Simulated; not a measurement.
LiO:

```
CELL_PARAMETERS angstrom
2.67161 0.00000 0.00000
0.00000 2.67161 0.00000
0.00000 0.00000 2.13188
ATOMIC_POSITIONS crystal
O 0.50000 0.50000 0.50000
Li 0.00000 0.00000 0.00000
```

The cell comes from a database or a generator and needn't be the stable form of this composition.

* Program: an electronic-structure code
* Task: relaxation of cell and atoms
* Functional: HSE06
* Potentials or basis: built-in PAW
* Cutoff: 420 eV (not typed: the program's choice for these potentials)
* k mesh: 5 × 5 × 6
* Occupations: fermi-dirac, width 0.05 eV
* Spin: no spin polarisation

At the start: volume 7.61 Å³/atom.

Q: How do energy, volume and symmetry change on relaxing?

A: It ends after 9 steps and the volume is 7.03 Å³/atom (-7.5 %); space group P4/mmm (No. 123, to 0.05 Å).

Step by step:
```csv
step,energy change (eV),largest force (eV/Å),volume (Å³)
1,0.0000,0.0000,15.22
2,-0.1201,0.0000,15.02
3,-0.1508,0.0000,14.40
4,-0.1585,0.0000,14.27
5,-0.1604,0.0000,14.09
6,-0.1604,0.0000,14.08
7,-0.1597,0.0000,14.08
8,-0.1598,0.0000,14.07
9,-0.1597,0.0000,14.07
```

Final structure:
```cif
data_structure
_symmetry_space_group_name_H-M 'P 1'
_symmetry_Int_Tables_number 1
_cell_length_a 2.6949
_cell_length_b 2.6949
_cell_length_c 1.9370
_cell_angle_alpha 90.000
_cell_angle_beta 90.000
_cell_angle_gamma 90.000
_cell_volume 14.07
loop_
_atom_site_label
_atom_site_type_symbol
_atom_site_fract_x
_atom_site_fract_y
_atom_site_fract_z
_atom_site_occupancy
O1 O 0.50000 0.50000 0.50000 1
Li1 Li 0.00000 0.00000 0.00000 1
```

Caveat: the k mesh is coarse (spacing up to 0.49 Å⁻¹), so the values aren't converged, least of all with exact exchange; the plane-wave basis is chosen anew once the cell has moved, so the energies of steps on either side of that aren't comparable; the pressure holds a Pulay correction of +0.7 GPa for the finite cutoff; the PAW data sets come from PBE, with cores solved anew for the run's functional, which leaves a small shift of forces and pressure.

Cost: a run of the HSE06 cell relaxation behind this (2 atoms in its input) took 24 s of wall time on 2 threads of Arm Neoverse V2, with a peak memory of 0.5 GiB. The command was `dft run input.yaml --threads 2 --pin off --max-ram 5632MiB --backend cpu --events-out ev --progress --plain --runs-dir out`. The host was shared, so the time is rough. The program was a development build.
